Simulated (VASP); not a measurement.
A run of VASP 6.6.1 is set up as follows.

The input INCAR:

```
SYSTEM = SnAs
ALGO = Normal
EDIFF = 1E-6
EDIFFG = -0.01
ENCUT = 600
GGA = PS
IBRION = 2
ISIF = 3
ISMEAR = 0
KPAR = 4
LASPH = .True.
LCHARG = .False.
LREAL = .False.
LWAVE = .False.
NELM = 80
NSW = 90
PREC = Accurate
SIGMA = 0.03
```

File KPOINTS:

```
k-points
0
Gamma
  10 10 10
  0 0 0
```

Contents of POSCAR:

```
SnAs
1.0
    0.0000000000      2.8405000000      2.8405000000
    2.8405000000      0.0000000000      2.8405000000
    2.8405000000      2.8405000000      0.0000000000
Sn As
1 1
Direct
    0.0000000000      0.0000000000      0.0000000000
    0.5000000000      0.5000000000      0.5000000000
```

Potentials or basis: VASP PAW PBE potentials, release 64 (Sn_d, As).

Run with:

```sh
$ cat potpaw_PBE.64/Sn_d/POTCAR potpaw_PBE.64/As/POTCAR > POTCAR
$ mpirun -np 4 vasp_std > vasp.out
```

Question: Estimate the space group after relaxing (to 0.05 Å).

Answer: Fm-3m (No. 225).

Question: What does it give for the relaxed volume?

Answer: 23.37 Å³/atom.

Final structure:
```yaml
crystal:
  lattice:
    - [0.00000, 2.85888, 2.85888]
    - [2.85888, 0.00000, 2.85888]
    - [2.85888, 2.85888, 0.00000]
  atoms:
    - { symbol: Sn, position: [0.00000, 0.00000, 0.00000] }
    - { symbol: As, position: [0.50000, 0.50000, 0.50000] }
```

Caveat: the PAW data sets were made with another functional, which shifts forces and pressure a little. Zero-point motion and thermal expansion aren't in these numbers.

Time and hardware: the PBEsol cell relaxation behind this (2 atoms in its input) took 14 s of wall time on 4 MPI ranks of Intel Xeon 6975P-C (Granite Rapids). The host was shared with other jobs.
